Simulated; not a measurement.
Theory: DFT PBE, scalar-relativistic, plane waves, PAW. All cells share a 420 eV cutoff and Γ-centred k meshes spaced at most about 0.3 Å⁻¹ (about 0.25 or finer for metals, 2π included). No spin polarisation.

Temperature and zero-point effects are left out.

Two relaxed structures of In₂Au:

A.

```yaml
crystal:
  lattice:
    - [0.00000, 3.34790, 3.34790]
    - [3.34790, 0.00000, 3.34790]
    - [3.34790, 3.34790, 0.00000]
  atoms:
    - { symbol: In, position: [0.75000, 0.75000, 0.75000] }
    - { symbol: In, position: [0.25000, 0.25000, 0.25000] }
    - { symbol: Au, position: [0.00000, 0.00000, 0.00000] }
```

B.

```yaml
crystal:
  lattice:
    - [5.45213, 0.00000, 0.00000]
    - [0.00000, 5.45213, 0.00000]
    - [0.00000, 0.00000, 3.15173]
  atoms:
    - { symbol: In, position: [0.00000, 0.50000, 0.00000] }
    - { symbol: In, position: [0.50000, 0.00000, 0.00000] }
    - { symbol: Au, position: [0.50000, 0.50000, 0.00000] }
```

Problem. Which would you expect to be lower, and how large is the difference?

Solution. A is lower, by 0.36 eV/atom. A has the fluorite type, space group Fm-3m (No. 225), 25.0 Å³/atom and no gap on its mesh; B has space group P4/mmm (No. 123), 31.2 Å³/atom and no gap. Counting all near atoms (those within 1.25 times the shortest distance at each site; a plus sign parts nearer from farther groups), A has In 4+6, Au 8 and B has In 2+2, Au 4+2. The denser one is the lower, and pressure would at first widen the difference. In A, around In lie 4 Au at 2.90 Å and 6 In at 3.35 Å; Au is surrounded by 8 In at 2.90 Å. In B, In is surrounded by 2 Au at 2.73 Å and 2 In at 3.15 Å; around Au lie 4 In at 2.73 Å and 2 Au at 3.15 Å. Origin: A, reached from a cell as deposited in COD, among other starts; B, invented.

Spin–orbit coupling, which can matter for Au, is left out. Cells relaxed within their symmetry can be saddle points.
